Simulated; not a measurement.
One structure, 3 elements: AlGa, AlIn, AlTl

Plane-wave DFT with scalar-relativistic PAW potentials, cutoff 420 eV, Γ-centred meshes chosen by cell and gap, Gaussian smearing with energies taken to zero width. Every cell was relaxed (cell and atoms) in a run of its own, within the symmetry of its start. Functional: PBEsol.

All members share space group R-3m and the same sites; only the element on one set of sites changes (Ga, In, Tl). Members needn't be the stable form of their composition. Energies over the elements, where given, are against the elements' standard states in the same functional (H₂, N₂, O₂ and halogens uncorrected, Hg as a solid). The first member:

Space group R-3m:H (No. 166). a = 2.913 Å, b = 2.913 Å, c = 13.646 Å, α = 90.00°, β = 90.00°, γ = 120.00°
```csv
atom,site,symmetry,x,y,z
Al,3b,-3m,0.6667,0.3333,0.8333
Ga,3a,-3m,0.0000,0.0000,0.0000
```

| compound | V (Å³/atom) | a (Å) | c (Å) | energy over elements (eV/atom) |
| --- | --- | --- | --- | --- |
| AlGa | 16.71 | 2.913 | 13.646 | 0.024 |
| AlTl | 23.05 | 3.212 | 15.482 | 0.279 |

Problem. Predict the member with In.

Solution. V (Å³/atom) 21.20, a (Å) 3.114, c (Å) 15.147, energy over elements (eV/atom) 0.167. Interpolating linearly in period between Ga and Tl would give 19.88 Å³/atom (6.2 % too small), with 0.152 eV/atom over the elements. Over the whole series the volume grows at each step down the group; all are metallic on the mesh; none is bound against its elements in this structure, and Ga comes closest.

Spin-orbit coupling is left out, which matters for the bands of heavy elements. For Tl, Pb and Bi spin-orbit coupling shifts energies too.

Run times: 7 timed runs behind this took 0.42 to 73 s of wall time each (median 29 s), on 1 to 4 threads (processor not recorded). The program was a development build.
